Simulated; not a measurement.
## What DFT gives for Sr$_{2}$TiO$_{4}$

```xyz
7
Lattice="-1.9386 1.9386 6.2889 1.9386 -1.9386 6.2889 1.9386 1.9386 -6.2889" Properties=species:S:1:pos:R:3 pbc="T T T"
Sr    0.0000    0.0000    4.4651
Sr    0.0000    0.0000    8.1127
Ti    0.0000    0.0000    0.0000
O     0.0000    1.9386    0.0000
O     1.9386    0.0000    0.0000
O     0.0000    0.0000    1.9118
O     0.0000    0.0000   10.6660
```

The numbers come from plane-wave PAW DFT: r2SCAN, with U_eff = 1.38 eV on Ti d (all-electron-ortho-atomic projectors), no spin polarisation, 500 eV, 9×9×9 Γ-centred k points, fermi-dirac occupations (width 0.1 eV). Nothing was relaxed.

(1) Which element gives electrons and which takes them?

(2) What do density and ELF say about some of the short contacts?

(3) What does the stress say?

(4) Which orbitals make up the band edges?

(5) Where is the largest force?

(6) Metal or insulator? Give the gap.

Origin: a database entry at a rescaled volume. Caveats: atoms or cell far from equilibrium.

## Answers

(1) Bader charges in e: Sr +1.59, Ti +2.37, O -1.42 to -1.35. In the mean Ti gives up most and O takes most.

(2) Ti–O at 1.91 Å: least valence density 0.81 e/Å³ and ELF 0.23 there. Sr–O at 2.55 Å: least valence density 0.22 e/Å³ and ELF 0.08 there, a closed-shell (ionic or weak) contact. These are pseudo-fields; inside the PAW spheres they differ from the all-electron ones.

(3) The pressure is 3.8 GPa (compression positive), so with the atoms held at these fractions the cell would first expand; the forces are large, so a full relaxation may end otherwise. The principal stresses 2.5, 2.5, 6.3 GPa differ, so its shape would change too.

(4) Within 0.7 eV of the edges, the states project mainly on O p (95 %) below the gap and on Ti d (92 %) above it.

(5) The largest is on O6 (and as large on other atoms): 1.62 eV/Å, components (0.00, 0.00, 1.62). It makes 180° with the line to a nearest neighbour, Ti3 at 1.91 Å, pointing away from it.

(6) The gap is 2.83 eV, indirect (the least direct gap found is 3.04 eV). A semilocal functional usually gives too small a gap.

Run time: the run behind this (7 atoms in its input) took 2 min on one thread (processor not recorded). The program was a development build.
